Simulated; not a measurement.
**CsH: strain energy, fitted**

CsH, Pm-3m, a = 3.854 Å. This isn't the usual stable structure of the compound. The program: PBE, PAW, 420 eV, Γ-centred 6×6×6 mesh on 2 atoms, Gaussian smearing 0.02 eV; no spin polarisation. Series: biaxial strain in the a-b plane, c and atoms relaxed; x is the strain in per cent. y is the free energy over the unstrained cell, V0 = 28.617 Å³/atom.

| x (%) | y (meV/atom) |
| --- | --- |
| -4.5 | ? |
| -3.0 | 6.56 |
| -1.5 | 1.61 |
| 0.0 | 0.00 |
| 1.5 | 1.36 |
| 3.0 | 5.37 |
| 4.5 | 11.75 |

Q: Fit y = c2 x² + c3 x³ to the other rows, turn c2 into a modulus, and predict the missing energy.

A: Least squares on the rows shown. y = 0.66734 x² − 0.019795 x³. In eV per unit strain² c2 is 6.673; M is the biaxial modulus (E = M V0 ε²): 6.673 × 160.2 / (28.617) = 37 GPa. The unstrained cell keeps some stress along the strain, worth a slope of -0.04 meV/atom per %, which the form leaves out. At x = -4.5 the fit asked for gives 15.32 meV/atom. The run gave 15.27 meV/atom, so the fit is 0.05 meV/atom too high, within the rms miss on the fitted rows (0.06 meV/atom).

Time and hardware: 14 of the runs behind this (inputs of 2 atoms) took 0.56 to 4.6 s of wall time each (median 2.4 s), on one thread (processor not recorded). Of these: PBE single point, 0.56 s; PBE cell relaxation (6 runs), 3.3 to 4.6 s each. This isn't a like-for-like benchmark. The program was a development build.
